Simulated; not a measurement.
# Point defect: Na interstitial in ZnS

Level of theory: DFT PBE, scalar-relativistic, plane waves, PAW. (420 eV cutoff, 2×2×2 k-mesh, Gaussian smearing of 0.01 eV, collinear spin in charge 0 alone)

Host crystal, relaxed:

```yaml
crystal:
  lattice:
    - [1.92310, 1.11030, 9.44929]
    - [-1.92310, 1.11030, 9.44929]
    - [0.00000, -2.22061, 9.44929]
  atoms:
    - { symbol: Zn, position: [0.99997, 0.99997, 0.99997] }
    - { symbol: Zn, position: [0.22225, 0.22225, 0.22225] }
    - { symbol: Zn, position: [0.44453, 0.44453, 0.44453] }
    - { symbol: S, position: [0.08330, 0.08330, 0.08330] }
    - { symbol: S, position: [0.52785, 0.52785, 0.52785] }
    - { symbol: S, position: [0.30543, 0.30543, 0.30543] }
```

Supercell of 42 atoms, rows in host cell vectors: 3 -2 -1; 1 -3 2; 1 -2 0. Atoms relax at the host's cell, keeping the symmetry that the supercell leaves at the site. The cell is small, so energies carry finite-size errors of tenths of an eV. The host's Kohn–Sham gap is 2.06 eV. Atoms are taken from and returned to the elements' standard states. Charged cells are corrected for image charges with the computed static dielectric tensor (mean 9.3) and aligned with the host's potential at far atoms (alignment terms reach 0.14 eV). No band-filling term is added, and the Fermi level counts from the host's valence band top.

Starting moments were lost in some runs.

Defect: Na interstitial set at (0.800, 0.825, 0.825) of the host cell. Before relaxation its nearest neighbours are 2 Zn at 2.45 Å, 1 Zn at 2.53 Å, 2 S at 2.53 Å, 1 S at 2.60 Å, 1 S at 2.88 Å, 2 S at 2.94 Å.

| charge | E_f at the valence band top (eV) | over the neutral state (eV) | moment (μB) | largest move (Å) | atoms near the site |
| --- | --- | --- | --- | --- | --- |
| +1 | -1.06 | -2.64 | 0.00 | 0.23 | 3 S at 2.62 Å, 3 Zn at 2.69 Å, 3 S at 2.85 Å |
| 0 | 1.57 | 0.00 | 0.00 | 0.25 | 3 S at 2.63 Å, 3 Zn at 2.70 Å, 3 S at 2.83 Å |

Among the charges computed the stable one is +1 at the valence band top and stays so across the gap. In charge 0 the extra carrier would gain by moving to a band edge of the host, so it isn't bound in the gap. In charge 0 the cell has partly filled bands: a level of the defect may be part filled, the carrier may sit in the host's bands, or levels may cross between the k points, so transitions that involve it are doubtful. Other sites of the defect weren't tried.

Cost: 6 of the runs behind this needed 2.2 s to 9.6 min of wall time each (median 18 s), on 1 to 10 threads of various Arm Neoverse and Intel Xeon processors (where recorded). Of these: PBE single point (42 atoms), 11 s on 4 threads; PBE relaxation (2 runs, 43 atoms), 2.2 to 9.6 min each on 4 threads. Launch command of the longest: `dft run input.yaml --threads 4 --pin off --max-ram 6144MiB --backend cpu --events-out ev --progress --plain --runs-dir out`. The times give a sense of scale, and aren't a controlled comparison. Some machines were shared with other jobs. The program was a development build.
